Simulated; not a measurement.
Two runs on CuAu₃

The cell comes from COD entry 1510492, which wasn't checked; take it as a given geometry.

First run: DFT, PBE, all-electron LAPW, scalar-relativistic.

Command: `dft run input.yaml --threads 1 --pin off --max-ram 3072MiB --backend cpu --events-out ev --progress --plain --runs-dir out` The run took about 65 s on 1 thread of a shared machine.

```yaml
crystal:
  lattice:
    - [3.98, 0.0, 0.0]
    - [0.0, 3.98, 0.0]
    - [0.0, 0.0, 3.98]
  atoms:
    - { symbol: Cu, position: [0.0, 0.0, 0.0] }
    - { symbol: Au, position: [0.0, 0.5, 0.5] }
    - { symbol: Au, position: [0.5, 0.0, 0.5] }
    - { symbol: Au, position: [0.5, 0.5, 0.0] }
kpoints:
  mp_grid: { grid: [9, 9, 9] }
  band_path:
    path:
      - [0.0, 0.0, 0.0]
      - [0.0, 0.5, 0.0]
      - [0.5, 0.5, 0.0]
      - [0.0, 0.0, 0.0]
      - [0.5, 0.5, 0.5]
      - [0.0, 0.5, 0.0]
      - [0.5, 0.5, 0.5]
      - [0.5, 0.5, 0.0]
    npoints: 8
scf:
  occupations: { method: fermi_dirac, width: 0.05 }
hamiltonian:
  xc: pbe
  pseudopotentials: { kind: all_electron, lapw: { basis_error: 0.001 } }
output:
  forces: true
  stress: true
  eigenvalues: true
  populations: true
  dos: { projected: true, de: 0.2, e_range: [-14, 8] }
```

Result: converged; pressure 8.09 GPa; no gap on the k mesh; 9 SCF iterations.

No spin–orbit coupling, which matters for the heavy atoms here.

A second run of a changed input logged this at its end:

```
  k-point 34: bands = ["-299.4347", "-299.4347", "-299.4347", "-299.4347", "-299.4347", "-299.4347", "-299.4329", "-299.4329", "-299.4329", "-299.4289", "-299.4289", "-299.4289", "-299.4101", "-299.4101", "-299.4101", "-88.5484", "-82.1140", "-82.1135", "-82.1135", "-55.1834", "-55.1833", "-55.1833", "-55.1811", "-55.1811", "-55.1797", "-55.1713", "-55.1713", "-55.1713", "-55.1709", "-55.1709", "-55.1709", "-55.1673", "-55.1673", "-55.1673", "-55.1663", "-55.1663", "-55.1663", "-55.1590", "-55.1583", "-55.1583", "-45.9384", "-45.9384", "-45.9384", "-33.7249", "-33.6128", "-33.6123", "-33.6123", "-33.4825", "-33.4825", "-33.4515", "-33.4515", "-33.4511", "16.4481", "16.4703", "16.5571", "16.5571", "18.6223", "18.6223", "18.7133", "19.3153", "19.4657", "19.4657", "19.9456", "19.9456", "21.2703", "21.2703", "21.5214", "21.7337", "21.8413", "21.8413", "21.9166", "21.9166", "22.0559", "23.0825", "23.1907", "23.1907", "26.8035", "26.8035", "27.3257", "28.1811", "38.5321", "38.8545", "38.8545", "38.8830", "39.9528", "40.0638", "40.0638", "41.5375", "41.5375"]
--- Löwdin populations: 4 sites ---
  site symbol       q [e]
     0     Cu     28.7116
     1     Au     78.7524
     2     Au     78.7524
     3     Au     78.7524
  spilling = 0.002001 (of n_electrons = 265.500000)
```

**Question.** What was wrong with the input?

**Answer.** A charge that the system can't hold, by this change (others could give a like log):
```diff
@@ -24,4 +24,5 @@
 scf:
   occupations: { method: fermi_dirac, width: 0.05 }
+  max_iter: 50
 hamiltonian:
   xc: pbe
@@ -32,4 +33,4 @@
   eigenvalues: true
   populations: true
-  dos: { projected: true, de: 0.2, e_range: [-14, 8] }
+total_charge: 0.5
```
